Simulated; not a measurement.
CaF2:

```xyz
3
Lattice="3.7496 0.0000 0.0000 0.0000 3.7496 0.0000 0.0000 0.0000 3.0229" Properties=species:S:1:pos:R:3 pbc="T T T"
Ca    0.0000    0.0000    1.5114
F     1.8748    0.0000    0.0000
F     0.0000    1.8748    0.0000
```

The cell comes from a database or a generator and needn't be the stable form of this composition.

Base run:

| Item | Value |
| --- | --- |
| Program | unnamed code |
| Functional | HSE03 |
| Potentials or basis | built-in PAW |
| Cutoff | 420 eV (not typed: the program's choice for these potentials) |
| k mesh | 4 × 4 × 5 |
| Occupations | fermi-dirac, width 0.05 eV |
| Spin | no spin polarisation |

Its results: band gap on the k mesh 7.19 eV, indirect (least direct gap 7.76 eV); pressure -2.0 GPa.

Task: The run is repeated on the same cell with these changes: functional from HSE03 to HSEsol. What comes out?

Result: Band gap on the k mesh 7.39 eV, indirect (least direct gap 7.97 eV); pressure -4.9 GPa.

Caveats: the PAW data sets come from PBE, with cores solved anew for the run's functional, which leaves a small shift of forces and pressure; the thresholds are loose for stress.

Wall times with 3 atoms in the input: HSE03 band structure, 22 s; HSEsol band structure, 24 s. They ran on one NVIDIA H100 GPU, with 2 threads of AMD EPYC 7R13 (Zen 3). This isn't a like-for-like benchmark. The hosts were shared with other jobs. The program was a development build.
